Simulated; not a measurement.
Input, command and steps of a relaxation.

```yaml
crystal:
  lattice:
    - [-5.0855086177, 3.6094684657, -0.0218585681]
    - [-5.0855086177, -3.6094684657, -0.0218585681]
    - [-1.1283848425, 0.0, 8.8280334647]
  atoms:
    - { symbol: Zr, position: [0.7332978439, 0.9832978439, 0.6563621533] }
    - { symbol: Zr, position: [0.2332978439, 0.4832978439, 0.6563621533] }
    - { symbol: Zr, position: [0.2667021561, 0.0167021561, 0.3436378467] }
    - { symbol: Zr, position: [0.7667021561, 0.5167021561, 0.3436378467] }
    - { symbol: S, position: [0.4355105677, 0.6855105677, 0.1642377996] }
    - { symbol: S, position: [0.9355105677, 0.1855105677, 0.1642377996] }
    - { symbol: S, position: [0.5644894323, 0.3144894323, 0.8357622004] }
    - { symbol: S, position: [0.0644894323, 0.8144894323, 0.8357622004] }
    - { symbol: S, position: [0.5061454215, 0.2561454215, 0.4441787293] }
    - { symbol: S, position: [0.0061454215, 0.7561454215, 0.4441787293] }
    - { symbol: S, position: [0.4938545785, 0.7438545785, 0.5558212707] }
    - { symbol: S, position: [0.9938545785, 0.2438545785, 0.5558212707] }
    - { symbol: S, position: [0.3601666546, 0.1101666546, 0.8306170227] }
    - { symbol: S, position: [0.8601666546, 0.6101666546, 0.8306170227] }
    - { symbol: S, position: [0.6398333454, 0.8898333454, 0.1693829773] }
    - { symbol: S, position: [0.1398333454, 0.3898333454, 0.1693829773] }
    - { symbol: H, position: [0.2008442316, 0.4664243944, 0.9162802395], spin: 1.0 }
basis:
  ecutwfc: 420
  xc_grid: 2
kpoints:
  mp_grid: { grid: [3, 3, 2], shift: [0.0, 0.0, 0.5] }
hamiltonian:
  xc: pbe
  dispersion: d3bj
scf:
  occupations: { method: gaussian, width: 0.02 }
output:
  forces: true
  stress: false
  eigenvalues: true
  populations: true
  write_density: true
  write_potential: true
  elf: true
  volumetric_format: npy
magnetization:
  spin_polarized: true
relax:
  adjacent_minimum: "off"
  f_tol: 0.02
  max_steps: 60
```

```bash
dft run input.yaml --threads 4 --pin off --max-ram 10240MiB --backend cpu --events-out ev --progress --plain --runs-dir out
```

These are results of DFT PBE+D3(BJ), scalar-relativistic, plane waves, PAW, not measurements.

The cell holds a point defect: H interstitial, neutral.

Of 24 frames 10 are shown, positions in Å and forces in eV/Å; the SCF threshold varies from step to step.

```xyz
17
Lattice="-5.0855 3.6095 -0.0219 -5.0855 -3.6095 -0.0219 -1.1284 0.0000 8.8280" Properties=species:S:1:pos:R:3:forces:R:3 pbc="T T T" step=1 free_energy_over_end_meV_per_atom=78.25
Zr   -9.4704   -0.9024    5.7569    0.0324   -0.0239   -0.5897
Zr   -4.3849   -0.9024    5.7787   -0.0015    0.0570    0.2585
Zr   -1.8290    0.9024    3.0275    0.0219    0.1772    0.0829
Zr   -6.9145    0.9024    3.0056    0.0290   -0.1712    0.0774
S    -5.8863   -0.9024    1.4254    0.0234    0.0008    0.0010
S    -5.8863    2.7071    1.4254    0.0298   -0.0026   -0.0459
S    -5.4131    0.9024    7.3589   -0.1533    0.4342    0.2717
S    -5.4131   -2.7071    7.3589   -0.2539   -0.4676    0.3161
S    -4.3778    0.9024    3.9046   -0.0028    0.0390   -0.0239
S    -4.3778   -2.7071    3.9046   -0.0083   -0.0569   -0.0273
S    -6.9216   -0.9024    4.8798   -0.0156    0.0042   -0.0017
S    -6.9216    2.7071    4.8798    0.0214    0.0045    0.0102
S    -3.3291    0.9024    7.3224    0.1996    0.4943    0.1931
S    -8.4146    0.9024    7.3006    0.3203   -0.5606    0.2041
S    -7.9703   -0.9024    1.4619   -0.0202    0.0005   -0.0313
S    -2.8848   -0.9024    1.4837   -0.1910   -0.0088   -0.5715
H    -4.4273   -0.9586    8.0744   -0.0313    0.0799   -0.1237
17
Lattice="-5.0855 3.6095 -0.0219 -5.0855 -3.6095 -0.0219 -1.1284 0.0000 8.8280" Properties=species:S:1:pos:R:3:forces:R:3 pbc="T T T" step=4 free_energy_over_end_meV_per_atom=56.66
Zr   -9.4548   -0.9049    5.6677   -0.0260    0.0034   -0.1258
Zr   -4.3642   -0.9051    5.8820    0.0871   -0.0114   -0.0327
Zr   -1.8320    0.9019    3.0378    0.0009   -0.0669   -0.0722
Zr   -6.9175    0.8971    3.0161    0.0013    0.0649   -0.0696
S    -5.8922   -0.9052    1.4439    0.0037    0.0007   -0.0170
S    -5.8718    2.7040    1.4465   -0.0097    0.0013    0.0383
S    -5.3655    1.0049    7.4164    0.0983   -0.0391    0.2672
S    -5.3631   -2.8137    7.4235    0.1349    0.0466    0.2496
S    -4.3745    0.8570    3.9042    0.0146    0.0112    0.0528
S    -4.3749   -2.6677    3.9033    0.0172   -0.0094    0.0597
S    -6.8917   -0.9053    4.8923    0.0394   -0.0021   -0.0561
S    -6.9270    2.7047    4.8890    0.0124   -0.0008    0.0148
S    -3.2800    1.0068    7.3245    0.0365    0.0071   -0.0084
S    -8.3609    0.7885    7.3027   -0.0058    0.0017   -0.0165
S    -7.9769   -0.9054    1.4862    0.0212   -0.0007   -0.0402
S    -2.8678   -0.9059    1.4059    0.0736    0.0029    0.1266
H    -4.7079   -0.9101    7.9069   -0.4994   -0.0094   -0.3706
17
Lattice="-5.0855 3.6095 -0.0219 -5.0855 -3.6095 -0.0219 -1.1284 0.0000 8.8280" Properties=species:S:1:pos:R:3:forces:R:3 pbc="T T T" step=6 free_energy_over_end_meV_per_atom=38.80
Zr   -9.4413   -0.9048    5.6804   -0.0727   -0.0047   -0.1385
Zr   -4.3412   -0.9052    5.8686    0.1361    0.0047   -0.5793
Zr   -1.8177    0.9019    3.0471    0.0146   -0.1002   -0.1070
Zr   -6.9035    0.8958    3.0255    0.0185    0.1011   -0.1064
S    -5.8801   -0.9057    1.4523    0.1345    0.0014   -0.0207
S    -5.8534    2.7035    1.4697    0.1192    0.0002    0.0024
S    -5.3221    0.9863    7.4554   -0.2012   -0.1114    0.3074
S    -5.3199   -2.7936    7.4606   -0.1899    0.1113    0.2981
S    -4.3595    0.8681    3.9097    0.0259   -0.0713    0.1103
S    -4.3596   -2.6784    3.9091    0.0259    0.0686    0.1140
S    -6.8769   -0.9061    4.8976    0.0637    0.0015    0.0034
S    -6.9074    2.7041    4.8972    0.0367    0.0002    0.0607
S    -3.2412    0.9907    7.3117    0.2508   -0.1096    0.1260
S    -8.3239    0.8057    7.2891    0.2329    0.1200    0.1271
S    -7.9645   -0.9062    1.4951   -0.0633    0.0010   -0.0706
S    -2.8496   -0.9061    1.4345   -0.0156    0.0015    0.1728
H    -5.0608   -0.9089    7.7451   -0.5161   -0.0143   -0.3014
17
Lattice="-5.0855 3.6095 -0.0219 -5.0855 -3.6095 -0.0219 -1.1284 0.0000 8.8280" Properties=species:S:1:pos:R:3:forces:R:3 pbc="T T T" step=9 free_energy_over_end_meV_per_atom=20.64
Zr   -9.4460   -0.9013    5.7688   -0.0167   -0.0723    0.0569
Zr   -4.3133   -0.9001    5.7495   -0.0447    0.1284   -0.0325
Zr   -1.7574    0.9051    3.0404    0.0404    0.0435    0.0283
Zr   -6.8430    0.9023    3.0189    0.0448   -0.0428    0.0284
S    -5.7865   -0.9007    1.4631   -0.0346    0.0030    0.0270
S    -5.7884    2.7084    1.4718   -0.0286   -0.0007   -0.0283
S    -5.3732    0.8687    7.5136    0.0026    0.1158   -0.1324
S    -5.3750   -2.6694    7.5249   -0.1369    0.0164    0.0378
S    -4.3056    0.9132    3.9244   -0.0111    0.0065   -0.0262
S    -4.3061   -2.7157    3.9248   -0.0240   -0.0122   -0.0343
S    -6.8681   -0.9011    4.9067    0.0463    0.0009    0.0121
S    -6.8586    2.7086    4.9065    0.0476   -0.0024    0.0137
S    -3.2564    0.8993    7.3517   -0.0371    0.0173    0.0013
S    -8.3440    0.9090    7.3331    0.0140   -0.0011    0.0402
S    -7.8923   -0.9011    1.4674    0.0389   -0.0009   -0.0005
S    -2.8082   -0.9010    1.5039    0.0063    0.0000   -0.0375
H    -5.5004   -0.9831    7.4792    0.0928   -0.1994    0.0455
17
Lattice="-5.0855 3.6095 -0.0219 -5.0855 -3.6095 -0.0219 -1.1284 0.0000 8.8280" Properties=species:S:1:pos:R:3:forces:R:3 pbc="T T T" step=11 free_energy_over_end_meV_per_atom=14.88
Zr   -9.4456   -0.8904    5.7819    0.1227   -0.0129    0.0074
Zr   -4.3190   -0.8509    5.7239    0.0982    0.2339    0.1286
Zr   -1.7176    0.9242    3.0460    0.0055   -0.0126   -0.0024
Zr   -6.8041    0.9185    3.0257   -0.0601    0.0245    0.0090
S    -5.7355   -0.8815    1.4821   -0.0757    0.0153   -0.0313
S    -5.7593    2.7246    1.4641   -0.0614   -0.0043    0.0103
S    -5.4200    0.9151    7.4301   -0.0214    0.1356   -0.2148
S    -5.4638   -2.6861    7.5624   -0.2374   -1.1305    0.2765
S    -4.2724    0.9491    3.9126    0.0004   -0.0071    0.0059
S    -4.2805   -2.7026    3.9289   -0.0458    0.0146   -0.0060
S    -6.8553   -0.8824    4.9164    0.0231    0.0081   -0.0203
S    -6.8413    2.7259    4.9140   -0.0644   -0.0068   -0.0565
S    -3.2885    0.9199    7.3586    0.1626   -0.0124   -0.0369
S    -8.4082    0.9442    7.3831    0.3398   -0.0032   -0.0982
S    -7.8402   -0.8842    1.4632    0.0149   -0.0025    0.0127
S    -2.7779   -0.8838    1.5146    0.0382    0.0081   -0.0481
H    -5.5932   -1.3182    7.4413   -0.2395    0.7523    0.0640
17
Lattice="-5.0855 3.6095 -0.0219 -5.0855 -3.6095 -0.0219 -1.1284 0.0000 8.8280" Properties=species:S:1:pos:R:3:forces:R:3 pbc="T T T" step=14 free_energy_over_end_meV_per_atom=8.58
Zr   -9.3865   -0.8660    5.7775   -0.0327    0.0670    0.1190
Zr   -4.3059   -0.7984    5.7760    0.2776   -0.0456    0.0853
Zr   -1.7215    0.9384    3.0426    0.0116   -0.0585    0.0255
Zr   -6.8204    0.9360    3.0319   -0.0259    0.0670    0.0182
S    -5.7689   -0.8584    1.4583   -0.0314   -0.0221    0.0137
S    -5.7686    2.7261    1.4585   -0.0751    0.0151    0.0806
S    -5.3979    0.9678    7.3730   -0.5180   -0.0428   -0.0230
S    -5.4636   -2.8235    7.6318   -0.3605   -0.5844    0.1217
S    -4.2752    0.9604    3.9194    0.1003   -0.0206   -0.0363
S    -4.2898   -2.6490    3.9491    0.0022   -0.0686   -0.0479
S    -6.8198   -0.8734    4.9258   -0.1053    0.0122   -0.0908
S    -6.8324    2.7333    4.9120   -0.0091    0.0931   -0.0831
S    -3.2266    0.9406    7.3658    0.3869   -0.0580   -0.0715
S    -8.3332    0.9536    7.3516    0.3950    0.1140   -0.1172
S    -7.8606   -0.8673    1.4628    0.0561   -0.0133    0.0974
S    -2.7735   -0.8656    1.4922    0.0201    0.0010    0.0320
H    -5.7782   -1.5133    7.4207   -0.0920    0.5444   -0.1223
17
Lattice="-5.0855 3.6095 -0.0219 -5.0855 -3.6095 -0.0219 -1.1284 0.0000 8.8280" Properties=species:S:1:pos:R:3:forces:R:3 pbc="T T T" step=16 free_energy_over_end_meV_per_atom=6.17
Zr   -9.3746   -0.8555    5.8100   -0.0115   -0.0581    0.2294
Zr   -4.2782   -0.7983    5.7869    0.1296    0.0633    0.0756
Zr   -1.7117    0.9477    3.0631   -0.0008   -0.0013    0.0109
Zr   -6.8131    0.9528    3.0555    0.0296   -0.0159    0.0143
S    -5.7696   -0.8474    1.4772    0.0318   -0.0042   -0.0183
S    -5.7681    2.7363    1.4862    0.0210    0.0001   -0.0137
S    -5.4250    0.9446    7.3718   -0.1012   -0.0108   -0.0613
S    -5.4861   -2.8502    7.6556   -0.2059    0.5503   -0.2997
S    -4.2560    0.9697    3.9387    0.0010   -0.0172   -0.0216
S    -4.2788   -2.6546    3.9623   -0.0108   -0.0110    0.0021
S    -6.8147   -0.8613    4.9372   -0.0190   -0.0044   -0.0358
S    -6.8156    2.7540    4.9224   -0.0034    0.0291   -0.0118
S    -3.2135    0.9268    7.3842    0.0422    0.0222   -0.0161
S    -8.2827    0.9725    7.3397   -0.0077   -0.0099   -0.0532
S    -7.8526   -0.8552    1.4979   -0.0252    0.0042    0.0133
S    -2.7649   -0.8527    1.5149   -0.0446   -0.0057    0.0025
H    -5.9175   -1.5876    7.1453    0.1748   -0.5306    0.1846
17
Lattice="-5.0855 3.6095 -0.0219 -5.0855 -3.6095 -0.0219 -1.1284 0.0000 8.8280" Properties=species:S:1:pos:R:3:forces:R:3 pbc="T T T" step=19 free_energy_over_end_meV_per_atom=1.25
Zr   -9.3672   -0.8520    5.8919    0.0211   -0.0058    0.0058
Zr   -4.2394   -0.7745    5.8389   -0.0236   -0.0425   -0.0062
Zr   -1.6975    0.9623    3.0840   -0.0076   -0.0155   -0.0206
Zr   -6.7947    0.9700    3.0919   -0.0022    0.0194   -0.0129
S    -5.7631   -0.8300    1.4959   -0.0382    0.0119    0.0080
S    -5.7666    2.7481    1.4992   -0.0279    0.0019   -0.0117
S    -5.4592    0.9379    7.3695    0.0266   -0.0148    0.0007
S    -5.5146   -2.7861    7.6181   -0.0576    0.2315   -0.2011
S    -4.2375    0.9873    3.9812   -0.0216    0.0058    0.0125
S    -4.2671   -2.6510    4.0149    0.0073    0.0128    0.0070
S    -6.8077   -0.8518    4.9602   -0.0028   -0.0162    0.0679
S    -6.7957    2.7839    4.9462    0.0065   -0.0038    0.0504
S    -3.2208    0.9373    7.4536    0.0309    0.0642    0.0134
S    -8.2441    0.9910    7.3412   -0.0054   -0.0171   -0.0092
S    -7.8502   -0.8283    1.5408    0.0326    0.0048   -0.0055
S    -2.7683   -0.8468    1.5574    0.0438    0.0087    0.0087
H    -6.0287   -1.8560    6.6640    0.0182   -0.2450    0.0927
17
Lattice="-5.0855 3.6095 -0.0219 -5.0855 -3.6095 -0.0219 -1.1284 0.0000 8.8280" Properties=species:S:1:pos:R:3:forces:R:3 pbc="T T T" step=21 free_energy_over_end_meV_per_atom=0.15
Zr   -9.3632   -0.8497    5.9140    0.0066   -0.0344   -0.0087
Zr   -4.2395   -0.7745    5.8722    0.0467   -0.0179    0.0172
Zr   -1.7025    0.9684    3.0902   -0.0018   -0.0090    0.0355
Zr   -6.7970    0.9797    3.1007    0.0013    0.0089    0.0375
S    -5.7698   -0.8192    1.5038    0.0238   -0.0021    0.0215
S    -5.7705    2.7566    1.5016    0.0208    0.0053    0.0122
S    -5.4507    0.9386    7.4002   -0.0008    0.0270   -0.0460
S    -5.5031   -2.7285    7.5827   -0.0925    0.0345   -0.0604
S    -4.2441    0.9880    4.0067    0.0039    0.0212   -0.0377
S    -4.2689   -2.6405    4.0378    0.0088   -0.0140   -0.0521
S    -6.8115   -0.8499    4.9730   -0.0246    0.0057    0.0071
S    -6.7967    2.7895    4.9598    0.0063    0.0092    0.0332
S    -3.2164    0.9571    7.4840    0.0178    0.0176   -0.0521
S    -8.2245    0.9949    7.3454    0.0293   -0.0075   -0.0248
S    -7.8524   -0.8176    1.5461   -0.0297    0.0044    0.0290
S    -2.7684   -0.8386    1.5650   -0.0238   -0.0073    0.0145
H    -6.0433   -2.0129    6.4658    0.0081   -0.0416    0.0741
17
Lattice="-5.0855 3.6095 -0.0219 -5.0855 -3.6095 -0.0219 -1.1284 0.0000 8.8280" Properties=species:S:1:pos:R:3:forces:R:3 pbc="T T T" step=24 free_energy_over_end_meV_per_atom=0.00
Zr   -9.3625   -0.8507    5.9078    0.0027   -0.0028   -0.0030
Zr   -4.2363   -0.7794    5.8704    0.0044    0.0035   -0.0041
Zr   -1.7019    0.9686    3.0945   -0.0034    0.0009   -0.0005
Zr   -6.7954    0.9814    3.1057    0.0032   -0.0004   -0.0021
S    -5.7685   -0.8184    1.5109   -0.0008    0.0018    0.0008
S    -5.7685    2.7589    1.5064   -0.0026   -0.0019    0.0012
S    -5.4504    0.9405    7.3872    0.0005    0.0032    0.0036
S    -5.5139   -2.7332    7.5816   -0.0020   -0.0003    0.0002
S    -4.2422    0.9882    4.0022   -0.0032   -0.0005    0.0012
S    -4.2671   -2.6415    4.0306   -0.0040   -0.0002   -0.0010
S    -6.8119   -0.8477    4.9732    0.0038   -0.0014    0.0004
S    -6.7955    2.7917    4.9640    0.0028    0.0005   -0.0005
S    -3.2139    0.9580    7.4737   -0.0075    0.0007    0.0009
S    -8.2204    0.9917    7.3381    0.0053   -0.0028    0.0012
S    -7.8527   -0.8161    1.5537    0.0006    0.0002    0.0015
S    -2.7679   -0.8393    1.5694    0.0002   -0.0003    0.0003
H    -6.0535   -2.0111    6.4795   -0.0001   -0.0004   -0.0002
```

Time: 18 min on 4 threads of Intel(R) Xeon(R) Processor @ 2.50GHz (Skylake/Cascade Lake), with other jobs on the host, peak memory 1.1 GiB.